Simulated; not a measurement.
# Ge₂Pt from LDA upwards

The starting cell is an entry of the Crystallography Open Database (1959):

```yaml
crystal:
  lattice:
    - [5.77900, 0.00000, 0.00000]
    - [0.00000, 6.19700, 0.00000]
    - [0.00000, 0.00000, 2.91400]
  atoms:
    - { symbol: Ge, position: [0.17000, 0.62500, 0.00000] }
    - { symbol: Ge, position: [0.83000, 0.37500, 0.00000] }
    - { symbol: Ge, position: [0.33000, 0.12500, 0.50000] }
    - { symbol: Ge, position: [0.67000, 0.87500, 0.50000] }
    - { symbol: Pt, position: [0.00000, 0.00000, 0.00000] }
    - { symbol: Pt, position: [0.50000, 0.50000, 0.50000] }
```

Atoms and cell were relaxed at zero pressure with plane-wave PAW DFT (one set of PAW datasets, made under PBE, for all functionals; 420 eV; 5×5×10 Γ-centred mesh, fermi-dirac occupations of width 0.100 eV; no spin polarisation, no spin-orbit coupling, no dispersion correction), keeping the symmetry (Pnnm, No. 58).

**Question.** How do the functionals compare with each other and with the entry?

**Answer.** The relaxed conventional cells:

| functional | a (Å) | b (Å) | c (Å) | volume (Å³/atom) | formation energy (eV/atom) |
| --- | --- | --- | --- | --- | --- |
| LDA | 5.710 | 6.177 | 2.909 | 17.10 | -0.384 |
| PBEsol | 5.761 | 6.222 | 2.924 | 17.47 | -0.382 |
| PBE | 5.802 | 6.288 | 3.010 | 18.31 | -0.340 |
| the entry | 5.779 | 6.197 | 2.914 | 17.39 | – |

LDA gives the smallest volume and PBE the largest, 7.1 % more, the usual order, since LDA overbinds and PBE's gradient terms loosen the lattice. Against the entry's volume: LDA -1.7 %, PBEsol +0.4 %, PBE +5.3 %. No verdict is drawn from this: the entry is old or was flagged in a check, so the entry may be off as well as the functionals. The formation energies span 0.04 eV an atom.

Caveats: each relaxation keeps the start's symmetry, so a distorted cell may lie lower; computed cells are at 0 K with fixed nuclei, while the entry holds thermal expansion, often some tenths of a per cent in volume and more in soft crystals; no spin-orbit coupling, which moves formation energies of heavy elements; formation energies are at zero smearing against the elements' usual phases under the same functional, gases as free molecules, uncorrected.

Time and hardware: 4 timed runs behind this (inputs of 6 atoms) took 14 to 24 s of wall time each, on 2 threads of AMD EPYC 9R45 (Zen 5). Launch command: `dft run input.yaml --threads 2 --pin off --max-ram 5632MiB --backend cpu --events-out ev --progress --plain --runs-dir out`. The hosts were shared, and the program was a development build.
